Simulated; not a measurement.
The system is InAs.

```xyz
4
Lattice="4.3114 0.0000 0.0000 -2.1557 3.7338 0.0000 0.0000 0.0000 7.0888" Properties=species:S:1:pos:R:3 pbc="T T T"
In    0.0000    2.4892    0.0042
In    2.1557    1.2446    3.5486
As    0.0000    2.4892    2.6577
As    2.1557    1.2446    6.2021
```

Measurements of this composition are mostly on another form, of space group No. 216.

* Program: an electronic-structure code
* Task: relaxation of cell and atoms
* Functional: PBEsol
* Dispersion: D3(BJ)
* Potentials or basis: built-in PAW
* Cutoff: 420 eV (not typed: the program's choice for these potentials)
* k mesh: 7 × 7 × 4
* Occupations: fermi-dirac, width 0.05 eV
* Spin: no spin polarisation

At the start: volume 28.53 Å³/atom.

Task: How do energy, volume and symmetry change on relaxing?

Result: It ends after 5 steps and the volume is 27.33 Å³/atom (-4.2 %); space group P6_3mc (No. 186, to 0.05 Å).

Step by step:
```tsv
step	energy change (eV)	largest force (eV/Å)	volume (Å³)
1	0.0000	0.0017	114.11
2	-0.0276	0.0028	106.87
3	-0.0377	0.0004	109.49
4	-0.0378	0.0003	109.30
5	-0.0369	0.0003	109.30
```

Final structure:
```yaml
crystal:
  lattice:
    - [4.25047, 0.00000, 0.00000]
    - [-2.12523, 3.68101, 0.00000]
    - [0.00000, 0.00000, 6.98599]
  atoms:
    - { symbol: In, position: [0.33333, 0.66667, 0.00066] }
    - { symbol: In, position: [0.66667, 0.33333, 0.50066] }
    - { symbol: As, position: [0.33333, 0.66667, 0.37484] }
    - { symbol: As, position: [0.66667, 0.33333, 0.87484] }
```

Caveat: the plane-wave basis is chosen anew once the cell has moved, so the energies of steps on either side of that aren't comparable; the PAW data sets come from PBE, with cores solved anew for the run's functional, which leaves a small shift of forces and pressure.

Timing: the PBEsol+D3(BJ) cell relaxation behind this (4 atoms in its input) needed 28 s of wall time on 2 threads of Intel Xeon at 2.5 GHz (Skylake/Cascade Lake), with a peak memory of 0.43 GiB. Launch command: `dft run input.yaml --threads 2 --pin off --max-ram 5632MiB --backend cpu --events-out ev --progress --plain --runs-dir out`. The host was shared with other jobs. The program was a development build.
